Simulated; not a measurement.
InGaP2: pressure coefficient of the gap from its deformation potential

Level of theory: DFT PBEsol, scalar-relativistic, plane waves, PAW. Cutoff 420 eV, mesh 12×12×12 in the first runs.

The relaxed cell is R3m with a = 3.999 Å, c = 19.686 Å. An equation of state gives B0 = 73.2 GPa at V0 = 22.717 Å³/atom, and gaps on the k mesh of 0.797 eV at 22.038 Å³/atom, 0.657 eV at 22.720 Å³/atom, 0.517 eV at 23.401 Å³/atom.

Problem. Predict dE_g/dP at zero pressure, and compare with cells relaxed under pressure.

Solution. A parabola in ln V through the three points has the slope a = dE_g/d ln V = -4.66 eV at V0. Since dP = −B d ln V, dE_g/dP = −a/B = 63.6 meV/GPa. Separate runs under pressure gave gaps (over the zone) of 0.591 eV at -1.00 GPa, 0.657 eV at -0.01 GPa, 0.718 eV at 1.00 GPa, a slope of 63.6 meV/GPa at zero. The two routes agree within 0.1 meV/GPa. Compression widens this gap. Pressure coefficients of semilocal functionals are as a rule better than their gaps.

The positive pressure coefficient is that of a direct zone-centre gap in a III-V semiconductor. The conduction edge is an antibonding state with strong cation and anion s character and rises steeply as the bonds shorten, while the mainly phosphorus p valence edge shifts much less. In this CuPt-type ordered structure, an L-derived state folds onto the zone centre and repels the conduction minimum. The admixture probably makes the coefficient smaller than in the random alloy, since L states respond more weakly to pressure. The gap widens slightly less on compression than it narrows on expansion by a similar pressure, as expected when the lattice stiffens.

The agreement between the two routes shows that the elastic and electronic data are consistent, but it is no independent test of the functional. The gap of 0.657 eV itself is far below that known for ordered InGaP2, largely because the semilocal Kohn-Sham gap lacks the derivative discontinuity. The slope shouldn't be extrapolated to high pressure, where descending X-derived states can take over the conduction edge.

Timing: 18 of the runs behind this (inputs of 4 atoms) took 22 s to 7.3 min of wall time each (median 78 s), on one thread of Arm Neoverse V2 or Intel Xeon 6975P-C (Granite Rapids). Of these: PBEsol fixed-volume relaxation (4 runs), 2.5 to 2.8 min each; PBEsol cell relaxation, 2.8 min. Launch command: `dft run input.yaml --threads 1 --pin off --max-ram 2560MiB --backend cpu --events-out ev --progress --plain --runs-dir out`. The times give a sense of scale, and aren't a controlled comparison. The hosts were shared with other jobs. The program was a development build.
